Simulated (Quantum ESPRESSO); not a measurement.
Crystal: HoAs.

```
Ho As
1.0
     0.00000    2.88450    2.88450
     2.88450    0.00000    2.88450
     2.88450    2.88450    0.00000
Ho As
1 1
Direct
  0.50000 0.50000 0.50000
  0.00000 0.00000 0.00000
```

Base run:

* Program: Quantum ESPRESSO 7.5
* Functional: PBEsol
* Potentials or basis: SSSP 1.3 efficiency PBE
* Cutoff: 748 eV
* Density cutoff: 5987 eV
* k mesh: 8 × 8 × 8
* Occupations: fermi-dirac, width 0.05 eV
* Spin: collinear spin, ferromagnetic start
* Starting moments: [4.0, 0.0] μB
* Hubbard terms: Ho f U = 6 eV

Its results: band gap on the k mesh none (metal or under the smearing width); pressure -1.7 GPa; net moment 4.02 μB per cell; site moments Ho +4.02; As -0.02 μB.

Problem. The run is repeated on the same cell with these changes: hubbard terms from Ho f U = 6 eV to Ho f U = 1 eV. What comes out?

Solution. Band gap on the k mesh none (metal or under the smearing width); pressure -1.5 GPa; net moment 3.87 μB per cell; site moments Ho +3.74; As +0.06 μB.

Caveats: the potentials were made for another functional, which shifts forces and pressure; the magnetic or orbital state may not be the lowest; spin-orbit coupling is left out, which moves the levels of the heavy elements.

Time and hardware: of two timed runs behind this (PBEsol+U single point; inputs of 2 atoms), the shorter took 3.1 min of wall time and the longer 3.8 min, on one thread of Arm Neoverse V2. Launch command of the longer: `OMP_NUM_THREADS=1 pw.x -in pw.in > pw.out`. The hosts were shared with other jobs, which can slow a run.
